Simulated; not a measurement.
Runs of the program on Bi2TeSe2 (Skippenite). The structure is trigonal, space group R-3m (No. 166). Conventional cell: a = 4.183 Å, b = 4.183 Å, c = 29.137 Å, α = 90.00°, β = 90.00°, γ = 120.00°. Bi (site symmetry 3m) has 3 Se at 2.93 Å and 3 Te at 3.06 Å as nearest neighbours. Te (site symmetry -3m) has 6 Bi at 3.06 Å as nearest neighbours. Se (site symmetry 3m) has 3 Bi at 2.93 Å as nearest neighbours.

| task | level | cutoff (eV) | gap on the mesh (eV) | pressure (GPa) | V0 of scaled cells (Å³/atom) | B0 (GPa) | largest force (eV/Å) |
| --- | --- | --- | --- | --- | --- | --- | --- |
| band structure | r2SCAN | 192 | 0.76 | (a) | - | - | 2.04 |
| band structure | PBEsol | 192 | 0.43 | 1.9 | - | - | (b) |
| band structure | LDA | 192 | 0.39 | 0.4 | - | - | 1.78 |
| equation of state | PBEsol | - | - | - | 30.33 | 59 | - |
| equation of state | LDA | - | - | - | 29.64 | 62 | - |

Alike in all rows: potentials or basis all-electron LAPW, scalar-relativistic; no spin polarisation; cell as given; k mesh 7 × 7 × 7; smearing fermi-dirac 0.05 eV; basis error allowed 0.002 eV/atom.

Task: Fill in the values left out.

Result: (a) 3.8; (b) 1.79.

Caveats: spin-orbit coupling is left out, which as a rule narrows the gap of such compounds by several tenths of an eV (some runs); forces of over 1 eV/Å show positions far from the minimum, so gaps and moduli don't describe the material at rest (some runs); the cell was scaled at fixed shape and fractional positions, which overstates the stiffness of a crystal with free parameters, most of all of layers and chains (some runs); spin-orbit coupling is left out, which moves the levels of the heavy elements (some runs).

A k mesh can miss the band edges, and the runs leave out spin-orbit coupling on Bi, Se, Te.

Runs at the PBE level aren't shown here.

Wall times with 5 atoms in the input: LDA band structure, 33 s; r2SCAN band structure, 39 s; PBEsol band structure, 41 s; LDA equation of state, 3.7 min; PBEsol equation of state, 4 min. They ran on 4 threads of Intel Xeon at 2.7 GHz. The times give a sense of scale, and aren't a controlled comparison. The hosts were shared with other jobs. The program was a development build.
